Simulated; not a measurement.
# CsHgF3: the cost of one run

Program: an electronic-structure code. Level of theory: DFT PBE with spin–orbit coupling, plane waves, PAW. These are calculated values, not measurements.

2 further runs of the same task are left out: 2 set aside as unsound or not needed. Runs told in other sessions of the task aren't counted.

## 1. The system as given

Symmetry: Pm-3m, No. 221, cubic system. Conventional cell: a = 4.570 Å, b = 4.570 Å, c = 4.570 Å, α = 90.00°, β = 90.00°, γ = 90.00°. Around Cs (site symmetry m-3m) lie 12 F at 3.23 Å. Around Hg (site symmetry m-3m) lie 6 F at 2.29 Å. Around F (site symmetry 4/mmm) lie 2 Hg at 2.29 Å and 4 Cs at 3.23 Å.

Coordinates:

```cif
data_structure
_symmetry_space_group_name_H-M 'Pm-3m'
_symmetry_Int_Tables_number 221
_cell_length_a 4.5700
_cell_length_b 4.5700
_cell_length_c 4.5700
_cell_angle_alpha 90.000
_cell_angle_beta 90.000
_cell_angle_gamma 90.000
_cell_volume 95.44
loop_
_atom_site_label
_atom_site_type_symbol
_atom_site_symmetry_multiplicity
_atom_site_Wyckoff_symbol
_atom_site_fract_x
_atom_site_fract_y
_atom_site_fract_z
_atom_site_occupancy
Cs1 Cs 1 a 0.00000 0.00000 0.00000 1
Hg1 Hg 1 b 0.50000 0.50000 0.50000 1
F1 F 3 c 0.00000 0.50000 0.50000 1
```

The cell is the deposited one, not relaxed. At PBE, without spin–orbit coupling, an earlier run found 3.61 GPa for this cell of 19.089 Å³/atom (6×6×6 mesh), gap on the mesh 0.67 eV. The cell is compressed at this level.

## 2. Spin-orbit coupling: topological invariants

The input, input.yaml:

```yaml
crystal:
  lattice:
    - [4.5700001117, 0.0, 0.0]
    - [0.0, 4.5700001117, 0.0]
    - [0.0, 0.0, 4.5700001117]
  atoms:
    - { symbol: Cs, position: [0.0, 0.0, 0.0] }
    - { symbol: Hg, position: [0.5, 0.5, 0.5] }
    - { symbol: F, position: [0.0, 0.5, 0.5] }
    - { symbol: F, position: [0.5, 0.0, 0.5] }
    - { symbol: F, position: [0.5, 0.5, 0.0] }
basis:
  ecutwfc: 420
  ecutrho_ratio: 4
kpoints:
  mp_grid: { grid: [4, 4, 4] }
hamiltonian:
  xc: pbe
scf:
  occupations: { method: gaussian, width: 0.05 }
output:
  forces: true
  stress: true
  eigenvalues: true
  populations: true
  topological_invariants: true
magnetization:
  noncollinear: true
  spin_orbit: true
```

Launch:

```sh
$ dft run input.yaml --threads 8 --pin off --max-ram 15360MiB --backend cpu --events-out ev --progress --plain --runs-dir out
```

Q: Estimate wall time and peak memory on 8 threads of Arm Neoverse V2, shared host.

About 12 s, with a peak of 1.1 GiB.
